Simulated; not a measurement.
Runs of the program on InSe. The structure is hexagonal, space group P-6m2 (No. 187). The conventional cell has a = 4.047 Å, b = 4.047 Å, c = 18.052 Å, α = 90.00°, β = 90.00°, γ = 120.00°. Around In (site symmetry 3m) lie 3 Se at 2.65 Å and 1 In at 2.79 Å. Around In (site symmetry 3m) lie 3 Se at 2.65 Å and 1 In at 2.79 Å. Se (site symmetry 3m) is surrounded by 3 In at 2.65 Å. Se (site symmetry 3m) has 3 In at 2.65 Å as nearest neighbours. Measurements of this composition are mostly on another form, of space group No. 160.

```csv
task,level,cell,k mesh,smearing,points for each segment of the path,target pressure (GPa),gap on the mesh (eV),pressure (GPa),relaxed volume (Å³/atom),largest force (eV/Å)
single point,PBE,as given,8 × 8 × 2,gaussian 0.012 eV,-,-,0.73,1.4,-,(c)
relaxation of cell and atoms,BLYP,relaxed,8 × 8 × 2,fermi-dirac 0.05 eV,-,-,0.84,0.0,(d),0.01
band structure,BLYP,as given,8 × 8 × 2,fermi-dirac 0.05 eV,10,-,0.65,(b),-,(a)
relaxation of cell and atoms,PBE,relaxed to 10 GPa,6 × 6 × 2,fermi-dirac 0.05 eV,-,10,0.83,10.0,-,-
relaxation of cell and atoms,revPBE,relaxed,8 × 8 × 2,fermi-dirac 0.05 eV,-,-,1.20,0.0,41.18,-
```

Alike in all rows: potentials or basis built-in PAW; no spin polarisation; cutoff (eV) 420.

Problem. Estimate the missing entries.

Solution. (a) 0.44; (b) 3.9; (c) 0.24; (d) 43.69.

Caveats: spin-orbit coupling is left out, which moves the levels of the heavy elements; this functional lacks dispersion, which binds the layers, so the pressure and a relaxed spacing across them are unreliable (some runs); the volume moved by over 15 % (some runs); the plane-wave basis is chosen anew once the cell has moved, so the energies of steps on either side of that aren't comparable (some runs); the PAW data sets come from PBE, with cores solved anew for the run's functional, which leaves a small shift of forces and pressure (some runs); this functional lacks dispersion, which binds the layers, so the pressure and a relaxed spacing across them are unreliable, and here the layers came unbound (some runs).

A k mesh can miss the band edges, and the runs leave out spin-orbit coupling on In, Se.

Wall-clock times with 8 atoms in the input: PBE cell relaxation, 16 s; PBE single point, 17 s; BLYP band structure, 46 s; revPBE cell relaxation, 3.7 min; BLYP cell relaxation, 5.1 min. They ran on 4 threads of various AMD EPYC and Arm Neoverse processors. Launch command: `dft run input.yaml --threads 4 --pin off --max-ram 11264MiB --backend cpu --events-out ev --progress --plain --runs-dir out`. Each time covers all that its run computed. The hosts were shared, so the times are rough. The program was a development build.
